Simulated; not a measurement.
**Ga2AsP (R3m), random displacements**

Theory: DFT PBE, scalar-relativistic, plane waves, PAW. Cutoff 350 eV, Γ-centred 6×6×6 k-points, Gaussian smearing of 0.05 eV. The mesh is coarse. No spin polarisation. Energies are free energies at this smearing, counted from the undisturbed cell; pressure is positive in compression.

The undisturbed cell (as given, not relaxed at this level, and it needn't be the usual structure):

```
Ga P As
1.0
     1.96511    1.13456    6.41726
    -1.96511    1.13456    6.41726
     0.00000   -2.26911    6.41726
Ga P As
2 1 1
Direct
  0.99756 0.99756 0.99756
  0.50249 0.50249 0.50249
  0.62502 0.62502 0.62502
  0.12493 0.12493 0.12493
```

After a displacement of all atoms with no net shift and a strain of the cell, the run gives ΔE = 406.3 meV/atom; stress (xx, yy, zz, yz, xz, xy; compression positive) (1.66, 10.66, -0.50, 3.50, 2.57, -3.26) GPa.

| atom | Fx (eV/Å) | Fy | Fz |
| --- | --- | --- | --- |
| Ga1 | 2.630 | -1.375 | -0.784 |
| Ga2 | 0.338 | 4.992 | 2.413 |
| P3 | -2.719 | 1.409 | -0.338 |
| As4 | -0.250 | -5.026 | -1.291 |

(1) Which displacements (Å, in the unstrained cell) and strain were applied?

Answers

(1)
```csv
atom,ux,uy,uz
Ga1,-0.23,0.14,0.17
Ga2,-0.01,-0.22,-0.12
P3,0.14,-0.04,-0.07
As4,0.09,0.13,0.01
```
Strain (Voigt, engineering shear): (-0.0073, 0.0262, 0.0438, -0.0032, 0.0223, -0.0112).

Cost: 1 run of about 0.15 core-minutes, on Intel Xeon 6975P-C (Granite Rapids) (shared hosts).